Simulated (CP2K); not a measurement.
# TiNi under changes of volume

One of the cells (13.340 Å³/atom); the others are scaled copies at fixed shape and fractional positions:

```
Ni Ti
1.0
     2.98807    0.00000    0.00000
     0.00000    2.98807    0.00000
     0.00000    0.00000    2.98807
Ni Ti
1 1
Direct
  0.00000 0.00000 0.00000
  0.50000 0.50000 0.50000
```

The cell comes from a database or a generator and needn't be the stable form of this composition.

| Property | Result |
| --- | --- |
| Program | CP2K 2026.2 |
| Functional | PBEsol |
| Potentials or basis | GTH_POTENTIALS Ni GTH-PBE-q18, Ti GTH-PBE-q12; TZVP-MOLOPT-SR-GTH basis |
| Density cutoff | 8163 eV |
| k mesh | 9 × 9 × 9 |
| Occupations | fermi-dirac, width 0.05 eV |
| Spin | collinear spin, ferromagnetic start |
| Starting moments | [1.0, 1.0] μB |

| volume (Å³/atom) | energy over the lowest point (meV/atom) | pressure (GPa) |
| --- | --- | --- |
| 12.539 | 15.47 | 9.0 |
| 12.806 | 4.33 | 4.7 |
| 13.073 | 0.00 | 0.8 |
| 13.340 | 1.80 | -2.7 |
| 13.606 | ? | ? |
| 13.873 | 21.33 | -8.6 |
| 14.140 | 38.00 | -11.2 |

**Question.** What does the run at 13.606 Å³/atom give?

**Answer.** Energy over the lowest point 9.09 meV/atom; pressure -5.8 GPa.

Worked out: A Birch-Murnaghan fit of order 3 (a polynomial in V^(-2/3)) to the other rows has its minimum at 13.12 Å³/atom with B0 = V·E''(V) = 177 GPa and B' = 4.3. It gives 9.08 meV/atom at 13.606 Å³/atom, against the run's 9.09, and -dE/dV = -5.9 GPa, against -5.8.

Energies are extrapolated to zero smearing.

Caveats: the potentials were made for another functional, which shifts forces and pressure; the basis of atomic orbitals isn't converged, which shifts pressures, moduli and gaps.

Cost: 7 timed runs behind this (PBEsol single point; inputs of 2 atoms) took 74 s to 3.1 min of wall time each (median 89 s), on one thread of AMD EPYC 9R45 (Zen 5). Launch command: `OMP_NUM_THREADS=1 cp2k.psmp -i tini_eos.inp -o tini_eos.out`. The hosts were shared with other jobs.
